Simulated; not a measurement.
TePtSe: equation of state with LDA

The system is TePtSe.

```xyz
3
Lattice="3.9077 0.0000 0.0000 -1.9538 3.3841 0.0000 0.0000 0.0000 5.3424" Properties=species:S:1:pos:R:3 pbc="T T T"
Pt    0.0000    2.2561    5.3023
Te    0.0000    0.0000    1.3496
Se    1.9538    1.1280    4.0330
```

The cell comes from a database or a generator and needn't be the stable form of this composition.

```yaml
Program: an electronic-structure code
Task: equation of state
Functional: LDA
Potentials_or_basis: all-electron LAPW, scalar-relativistic
Basis_error_allowed: 0.002 eV/atom
k_mesh: 8 × 8 × 5
Occupations: fermi-dirac, width 0.05 eV
Spin: no spin polarisation
```

```json
{
 "Equilibrium volume": "22.60 Å³/atom",
 "Bulk modulus at fixed shape and positions": "122 GPa",
 "Pressure derivative of the bulk modulus": "5.0"
}
```

Energy against volume, from the lowest point:
| volume (Å³/atom) | energy (meV/atom) |
| --- | --- |
| 22.137 | 3.74 |
| 22.608 | 0.00 |
| 23.079 | 3.72 |
| 23.550 | 14.01 |
| 24.021 | 30.10 |
| 24.492 | 51.31 |
| 24.962 | 77.03 |

All runs of the series together: 3.3 min on 2 threads of Intel(R) Xeon(R) Platinum 8259CL CPU @ 2.50GHz (Skylake/Cascade Lake), on a shared host.

Caveat: the cell was scaled at fixed shape and fractional positions, which overstates the stiffness of a crystal with free parameters, most of all of layers and chains. Spin-orbit coupling is left out, which matters for the levels of Pt, Te.
